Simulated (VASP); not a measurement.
# Cu3O2 (I4/mmm) in VASP: equation of state, part 2 of 2

VASP 6.6.1. Earlier steps stand in the parts before.

### 4 Equation of state, PBEsol, 11.79 Å³/atom (volume scaled by 0.98)

INCAR reads:

```
SYSTEM = Cu3O2
  PREC = Accurate
  ENCUT = 520
  EDIFF = 1E-7
  ISMEAR = -1
  SIGMA = 0.05
  LREAL = .FALSE.
  LASPH = .TRUE.
  NELM = 80
  ALGO = Normal
  ISIF = 2
  LWAVE = .FALSE.
  LCHARG = .FALSE.
  GGA = PS
  NBANDS = 30
  KPAR = 2
```

KPOINTS reads:

```
regular mesh
0
G
  9 9 9
  0 0 0
```

POSCAR reads:

```
Cu3O2
1.0
   -2.0094045305      2.0094045305      3.6489611095
    2.0094045305     -2.0094045305      3.6489611095
    2.0094045305      2.0094045305     -3.6489611095
Cu O
3 2
Direct
    0.0000000000      0.0000000000      0.0000000000
    0.7500000000      0.2500000000      0.5000000000
    0.2500000000      0.7500000000      0.5000000000
    0.5000000000      0.0000000000      0.5000000000
    0.0000000000      0.5000000000      0.5000000000
```

Launch:

```console
> cat potpaw_PBE.64/Cu/POTCAR potpaw_PBE.64/O/POTCAR > POTCAR
> mpirun -np 2 vasp_std > vasp.out
```

It took 43 s on 2 MPI ranks of Intel Xeon 6975P-C (Granite Rapids), shared host; peak memory 0.25 GiB.

The run converged. Its results:

| Quantity | Value |
| --- | --- |
| Free energy | -24.9814 eV |
| Pressure | -2.8 GPa |
| Band gap on the k mesh | none (metal or under the smearing width) |

Caveat: the PAW data sets were made with another functional, which shifts forces and pressure a little; an odd number of electrons without spin polarisation forces a metal; a magnetic or distorted state may lie lower; the run has no spin polarisation; semilocal functionals often make such compounds metallic where correlation or magnetic order opens a gap, which also shifts bond lengths.

### 5 Equation of state, PBEsol, 12.27 Å³/atom (volume scaled by 1.02)

INCAR is that of step 4.

KPOINTS is that of step 4.

Edit POSCAR of step 4 so:

```diff
@@ -2,5 +2,5 @@
 1.0
-   -2.0094045305      2.0094045305      3.6489611095
-    2.0094045305     -2.0094045305      3.6489611095
-    2.0094045305      2.0094045305     -3.6489611095
+   -2.0363796222      2.0363796222      3.6979462984
+    2.0363796222     -2.0363796222      3.6979462984
+    2.0363796222      2.0363796222     -3.6979462984
 Cu O
```

Launch:

```console
> cat potpaw_PBE.64/Cu/POTCAR potpaw_PBE.64/O/POTCAR > POTCAR
> mpirun -np 2 vasp_std > vasp.out
```

Wall time 44 s (2 MPI ranks of Intel Xeon 6975P-C (Granite Rapids), shared host); peak memory 0.26 GiB.

The run converged. Its results:

```
Free energy            : -24.9033 eV
Pressure               : -7.8 GPa
Band gap on the k mesh : none (metal or under the smearing width)
```

Caveat: the PAW data sets were made with another functional, which shifts forces and pressure a little; an odd number of electrons without spin polarisation forces a metal; a magnetic or distorted state may lie lower; the run has no spin polarisation; semilocal functionals often make such compounds metallic where correlation or magnetic order opens a gap, which also shifts bond lengths.

### 6 Equation of state, PBEsol, 12.51 Å³/atom (volume scaled by 1.04)

INCAR is that of step 5.

KPOINTS is that of step 5.

Edit POSCAR of step 5 so:

```diff
@@ -2,5 +2,5 @@
 1.0
-   -2.0363796222      2.0363796222      3.6979462984
-    2.0363796222     -2.0363796222      3.6979462984
-    2.0363796222      2.0363796222     -3.6979462984
+   -2.0496032371      2.0496032371      3.7219596096
+    2.0496032371     -2.0496032371      3.7219596096
+    2.0496032371      2.0496032371     -3.7219596096
 Cu O
```

Potentials or basis: VASP PAW PBE potentials, release 64 (Cu, O).

Launch:

```console
> cat potpaw_PBE.64/Cu/POTCAR potpaw_PBE.64/O/POTCAR > POTCAR
> mpirun -np 2 vasp_std > vasp.out
```

OUTCAR:

```text
SYSTEM = Cu3O2
   PREC = Accurate
   ENCUT = 520
   EDIFF = 1E-7
   ISMEAR = -1
   LREAL = .FALSE.
   LASPH = .TRUE.
   NELM = 80
   ISIF = 2
   GGA = PS

 Found     75 irreducible k-points:

 Following reciprocal coordinates:
            Coordinates               Weight
  0.000000  0.000000  0.000000      1.000000
  0.111111  0.000000  0.000000      8.000000
  0.222222 -0.000000  0.000000      8.000000
[... 279 lines left out ...]
  Direction    XX          YY          ZZ          XY          YZ          ZX
  --------------------------------------------------------------------------------------
  -------------------------------------------------------------------------------------
  Total       -2.8799431     -2.8799431     -5.7833466      0.0000000      0.0000000      0.0000000
  in kB      -73.7773817    -73.7773817   -148.1557653      0.0000000      0.0000000      0.0000000
  external PRESSURE =     -98.5701762 kB  Pullay stress =       0.0000000 kB

 VOLUME and BASIS-vectors are now :
 -----------------------------------------------------------------------------
  energy-cutoff  :      520.00
  volume of cell :       62.54
      direct lattice vectors                 reciprocal lattice vectors
    -2.049603237  2.049603237  3.721959610     0.000000000  0.243949654  0.134337836
     2.049603237 -2.049603237  3.721959610     0.243949654  0.000000000  0.134337836
     2.049603237  2.049603237 -3.721959610     0.243949654  0.243949654  0.000000000

 POSITION                                       TOTAL-FORCE (eV/Angst)
 -----------------------------------------------------------------------------------
      0.00000      0.00000      0.00000         0.000000      0.000000     -0.000000
     -0.00000      2.04960      1.86098        -0.000000      0.000000      0.000000
      2.04960     -0.00000      1.86098         0.000000     -0.000000      0.000000
      0.00000      2.04960      0.00000         0.000000      0.000000     -0.000000
      2.04960      0.00000      0.00000         0.000000      0.000000     -0.000000
 -----------------------------------------------------------------------------------
    total drift:                                0.000000      0.000000      0.000000

  FREE ENERGIE OF THE ION-ELECTRON SYSTEM (eV)
  ---------------------------------------------------
  free  energy   TOTEN  =       -24.8382752084 eV

  energy  without entropy=      -24.8207413514  energy(sigma->0) =      -24.82950828
```

It took 49 s on 2 MPI ranks of Intel Xeon 6975P-C (Granite Rapids), shared host; peak memory 0.26 GiB.

What came out:

```
Free energy            : -24.8383 eV
Pressure               : -9.9 GPa
Band gap on the k mesh : none (metal or under the smearing width)
```

Caveat: the PAW data sets were made with another functional, which shifts forces and pressure a little; an odd number of electrons without spin polarisation forces a metal; a magnetic or distorted state may lie lower; the run has no spin polarisation; semilocal functionals often make such compounds metallic where correlation or magnetic order opens a gap, which also shifts bond lengths.

### 7 Equation of state, PBEsol, 12.75 Å³/atom (volume scaled by 1.06)

INCAR is that of step 6.

KPOINTS is that of step 6.

Edit POSCAR of step 6 so:

```diff
@@ -2,5 +2,5 @@
 1.0
-   -2.0496032371      2.0496032371      3.7219596096
-    2.0496032371     -2.0496032371      3.7219596096
-    2.0496032371      2.0496032371     -3.7219596096
+   -2.0626583867      2.0626583867      3.7456669979
+    2.0626583867     -2.0626583867      3.7456669979
+    2.0626583867      2.0626583867     -3.7456669979
 Cu O
```

Launch:

```console
> cat potpaw_PBE.64/Cu/POTCAR potpaw_PBE.64/O/POTCAR > POTCAR
> mpirun -np 2 vasp_std > vasp.out
```

Run time: 48 s. Hardware: 2 MPI ranks of Intel Xeon 6975P-C (Granite Rapids), shared host; peak memory 0.26 GiB.

Results (log left out):

```
Free energy            : -24.7587 eV
Pressure               : -11.7 GPa
Band gap on the k mesh : none (metal or under the smearing width)
```

Caveat: the PAW data sets were made with another functional, which shifts forces and pressure a little; an odd number of electrons without spin polarisation forces a metal; a magnetic or distorted state may lie lower; the run has no spin polarisation; semilocal functionals often make such compounds metallic where correlation or magnetic order opens a gap, which also shifts bond lengths.

### 8 Equation of state, PBEsol

Potentials or basis: VASP PAW PBE potentials, release 64 (Cu, O).

No new run: the results of the series are fitted here.

What came out:

| Quantity | Value |
| --- | --- |
| Equilibrium volume | 11.57 Å³/atom |
| Bulk modulus at fixed shape and positions | 150 GPa |
| Pressure derivative of the bulk modulus | 4.8 |

Energy against volume, from the lowest point:
```tsv
volume (Å³/atom)	energy (meV/atom)
11.306	3.04
11.546	0.00
11.787	1.72
12.027	7.67
12.268	17.35
12.508	30.34
12.749	46.26
```

Caveat: the cell was scaled at fixed shape and fractional positions, which overstates the stiffness of a crystal with free parameters, most of all of layers and chains; the PAW data sets were made with another functional, which shifts forces and pressure a little; the run has no spin polarisation.
